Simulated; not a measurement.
Input and steps of a relaxation of cell and atoms on MgO2 (Pa-3) from a database of computed structures (a plane-wave code, PBE). The input holds the cell as the database lists it.

```yaml
crystal:
  lattice:
    - [4.82861247, 0.0, 0.0]
    - [0.0, 4.82861247, 0.0]
    - [0.0, 0.0, 4.82861247]
  atoms:
    - { symbol: Mg, position: [0.0, 0.5, 0.5] }
    - { symbol: Mg, position: [0.5, 0.5, 0.0] }
    - { symbol: Mg, position: [0.5, 0.0, 0.5] }
    - { symbol: Mg, position: [0.0, 0.0, 0.0] }
    - { symbol: O, position: [0.41057556, 0.08942444, 0.91057556] }
    - { symbol: O, position: [0.08942444, 0.91057556, 0.41057556] }
    - { symbol: O, position: [0.91057556, 0.41057556, 0.08942444] }
    - { symbol: O, position: [0.58942444, 0.58942444, 0.58942444] }
    - { symbol: O, position: [0.41057556, 0.41057556, 0.41057556] }
    - { symbol: O, position: [0.08942444, 0.58942444, 0.91057556] }
    - { symbol: O, position: [0.91057556, 0.08942444, 0.58942444] }
    - { symbol: O, position: [0.58942444, 0.91057556, 0.08942444] }
kpoints:
  mp_grid: { grid: [6, 6, 6] }
hamiltonian:
  xc: pbe
scf:
  occupations: { method: fermi_dirac, width: 0.02 }
relax:
  f_tol: 0.005
  cell: {}
```

The trajectory has 7 recorded frames, each with positions in Å and forces in eV/Å. Some frames, the last among them, repeat a geometry solved again on a basis re-selected at its cell; pressure is positive in compression.

Step 1: energy 0.0 meV/atom from step 1, largest force component 0.047 eV/Å, pressure +5.58 GPa
```xyz
12
Lattice="4.8286 0.0000 0.0000 0.0000 4.8286 0.0000 0.0000 0.0000 4.8286" Properties=species:S:1:pos:R:3:forces:R:3 pbc="T T T"
Mg    0.0000    2.4143    2.4143    0.0000    0.0000    0.0000
Mg    2.4143    2.4143    0.0000    0.0000    0.0000    0.0000
Mg    2.4143    0.0000    2.4143    0.0000    0.0000    0.0000
Mg    0.0000    0.0000    0.0000    0.0000    0.0000    0.0000
O     1.9825    0.4318    4.3968    0.0469   -0.0469    0.0469
O     0.4318    4.3968    1.9825   -0.0469    0.0469    0.0469
O     4.3968    1.9825    0.4318    0.0469    0.0469   -0.0469
O     2.8461    2.8461    2.8461   -0.0469   -0.0469   -0.0469
O     1.9825    1.9825    1.9825    0.0469    0.0469    0.0469
O     0.4318    2.8461    4.3968   -0.0469   -0.0469    0.0469
O     4.3968    0.4318    2.8461    0.0469   -0.0469   -0.0469
O     2.8461    4.3968    0.4318   -0.0469    0.0469   -0.0469
```

Step 2: energy -3.7 meV/atom from step 1, largest force component 0.029 eV/Å, pressure +2.82 GPa
```xyz
12
Lattice="4.8578 0.0000 0.0000 0.0000 4.8578 0.0000 0.0000 0.0000 4.8578" Properties=species:S:1:pos:R:3:forces:R:3 pbc="T T T"
Mg    0.0000    2.4289    2.4289    0.0000    0.0000    0.0000
Mg    2.4289    2.4289    0.0000    0.0000    0.0000    0.0000
Mg    2.4289    0.0000    2.4289    0.0000    0.0000    0.0000
Mg    0.0000    0.0000    0.0000    0.0000    0.0000    0.0000
O     1.9964    0.4325    4.4253    0.0290   -0.0290    0.0290
O     0.4325    4.4253    1.9964   -0.0290    0.0290    0.0290
O     4.4253    1.9964    0.4325    0.0290    0.0290   -0.0290
O     2.8614    2.8614    2.8614   -0.0290   -0.0290   -0.0290
O     1.9964    1.9964    1.9964    0.0290    0.0290    0.0290
O     0.4325    2.8614    4.4253   -0.0290   -0.0290    0.0290
O     4.4253    0.4325    2.8614    0.0290   -0.0290   -0.0290
O     2.8614    4.4253    0.4325   -0.0290    0.0290   -0.0290
```

Step 3: energy -4.5 meV/atom from step 1, largest force component 0.006 eV/Å, pressure +0.11 GPa
```xyz
12
Lattice="4.8887 0.0000 0.0000 0.0000 4.8887 0.0000 0.0000 0.0000 4.8887" Properties=species:S:1:pos:R:3:forces:R:3 pbc="T T T"
Mg    0.0000    2.4444    2.4444    0.0000    0.0000    0.0000
Mg    2.4444    2.4444    0.0000    0.0000    0.0000    0.0000
Mg    2.4444    0.0000    2.4444    0.0000    0.0000    0.0000
Mg    0.0000    0.0000    0.0000    0.0000    0.0000    0.0000
O     2.0112    0.4331    4.4556    0.0062   -0.0062    0.0062
O     0.4331    4.4556    2.0112   -0.0062    0.0062    0.0062
O     4.4556    2.0112    0.4331    0.0062    0.0062   -0.0062
O     2.8775    2.8775    2.8775   -0.0062   -0.0062   -0.0062
O     2.0112    2.0112    2.0112    0.0062    0.0062    0.0062
O     0.4331    2.8775    4.4556   -0.0062   -0.0062    0.0062
O     4.4556    0.4331    2.8775    0.0062   -0.0062   -0.0062
O     2.8775    4.4556    0.4331   -0.0062    0.0062   -0.0062
```

Step 4: energy -4.4 meV/atom from step 1, largest force component 0.002 eV/Å, pressure -0.01 GPa
```xyz
12
Lattice="4.8902 0.0000 0.0000 0.0000 4.8902 0.0000 0.0000 0.0000 4.8902" Properties=species:S:1:pos:R:3:forces:R:3 pbc="T T T"
Mg    0.0000    2.4451    2.4451    0.0000    0.0000    0.0000
Mg    2.4451    2.4451    0.0000    0.0000    0.0000    0.0000
Mg    2.4451    0.0000    2.4451    0.0000    0.0000    0.0000
Mg    0.0000    0.0000    0.0000    0.0000    0.0000    0.0000
O     2.0120    0.4331    4.4570    0.0025   -0.0025    0.0025
O     0.4331    4.4570    2.0120   -0.0025    0.0025    0.0025
O     4.4570    2.0120    0.4331    0.0025    0.0025   -0.0025
O     2.8782    2.8782    2.8782   -0.0025   -0.0025   -0.0025
O     2.0120    2.0120    2.0120    0.0025    0.0025    0.0025
O     0.4331    2.8782    4.4570   -0.0025   -0.0025    0.0025
O     4.4570    0.4331    2.8782    0.0025   -0.0025   -0.0025
O     2.8782    4.4570    0.4331   -0.0025    0.0025   -0.0025
```

Step 5: energy -6.7 meV/atom from step 1, largest force component 0.002 eV/Å, pressure +0.41 GPa
```xyz
12
Lattice="4.8902 0.0000 0.0000 0.0000 4.8902 0.0000 0.0000 0.0000 4.8902" Properties=species:S:1:pos:R:3:forces:R:3 pbc="T T T"
Mg    0.0000    2.4451    2.4451    0.0000    0.0000    0.0000
Mg    2.4451    2.4451    0.0000    0.0000    0.0000    0.0000
Mg    2.4451    0.0000    2.4451    0.0000    0.0000    0.0000
Mg    0.0000    0.0000    0.0000    0.0000    0.0000    0.0000
O     2.0120    0.4331    4.4570    0.0019   -0.0019    0.0019
O     0.4331    4.4570    2.0120   -0.0019    0.0019    0.0019
O     4.4570    2.0120    0.4331    0.0019    0.0019   -0.0019
O     2.8782    2.8782    2.8782   -0.0019   -0.0019   -0.0019
O     2.0120    2.0120    2.0120    0.0019    0.0019    0.0019
O     0.4331    2.8782    4.4570   -0.0019   -0.0019    0.0019
O     4.4570    0.4331    2.8782    0.0019   -0.0019   -0.0019
O     2.8782    4.4570    0.4331   -0.0019    0.0019   -0.0019
```

Step 6: energy -6.6 meV/atom from step 1, largest force component 0.000 eV/Å, pressure +0.03 GPa
```xyz
12
Lattice="4.8949 0.0000 0.0000 0.0000 4.8949 0.0000 0.0000 0.0000 4.8949" Properties=species:S:1:pos:R:3:forces:R:3 pbc="T T T"
Mg    0.0000    2.4475    2.4475    0.0000    0.0000    0.0000
Mg    2.4475    2.4475    0.0000    0.0000    0.0000    0.0000
Mg    2.4475    0.0000    2.4475    0.0000    0.0000    0.0000
Mg    0.0000    0.0000    0.0000    0.0000    0.0000    0.0000
O     2.0142    0.4332    4.4617    0.0000    0.0000    0.0000
O     0.4332    4.4617    2.0142    0.0000    0.0000    0.0000
O     4.4617    2.0142    0.4332    0.0000    0.0000    0.0000
O     2.8807    2.8807    2.8807    0.0000    0.0000    0.0000
O     2.0142    2.0142    2.0142    0.0000    0.0000    0.0000
O     0.4332    2.8807    4.4617    0.0000    0.0000    0.0000
O     4.4617    0.4332    2.8807    0.0000    0.0000    0.0000
O     2.8807    4.4617    0.4332    0.0000    0.0000    0.0000
```

Step 7: energy -6.8 meV/atom from step 1, largest force component 0.000 eV/Å, pressure +0.04 GPa
```xyz
12
Lattice="4.8949 0.0000 0.0000 0.0000 4.8949 0.0000 0.0000 0.0000 4.8949" Properties=species:S:1:pos:R:3:forces:R:3 pbc="T T T"
Mg    0.0000    2.4475    2.4475    0.0000    0.0000    0.0000
Mg    2.4475    2.4475    0.0000    0.0000    0.0000    0.0000
Mg    2.4475    0.0000    2.4475    0.0000    0.0000    0.0000
Mg    0.0000    0.0000    0.0000    0.0000    0.0000    0.0000
O     2.0142    0.4332    4.4617    0.0000    0.0000    0.0000
O     0.4332    4.4617    2.0142    0.0000    0.0000    0.0000
O     4.4617    2.0142    0.4332    0.0000    0.0000    0.0000
O     2.8807    2.8807    2.8807    0.0000    0.0000    0.0000
O     2.0142    2.0142    2.0142    0.0000    0.0000    0.0000
O     0.4332    2.8807    4.4617    0.0000    0.0000    0.0000
O     4.4617    0.4332    2.8807    0.0000    0.0000    0.0000
O     2.8807    4.4617    0.4332    0.0000    0.0000    0.0000
```

In 5 steps the volume changed by +4.2 %; between the first SCF and the last, each on a basis chosen for its cell, the energy fell by 6.8 meV an atom. At the end: it is cubic, Pa-3 (No. 205); a = 4.895 Å in the conventional setting, 9.77 Å³ an atom. Around Mg lie 6 O at 2.11 Å; around O lie 1 O at 1.50 Å and 3 Mg at 2.11 Å.

Wall time 13 s on 1 × NVIDIA H100 80GB HBM3 with 2 threads of AMD EPYC 7R13 Processor (Zen 3) (shared host), load about 1.6 per core; peak host memory 1.3 GiB.

Spin-unpolarised throughout; all numbers are computed.
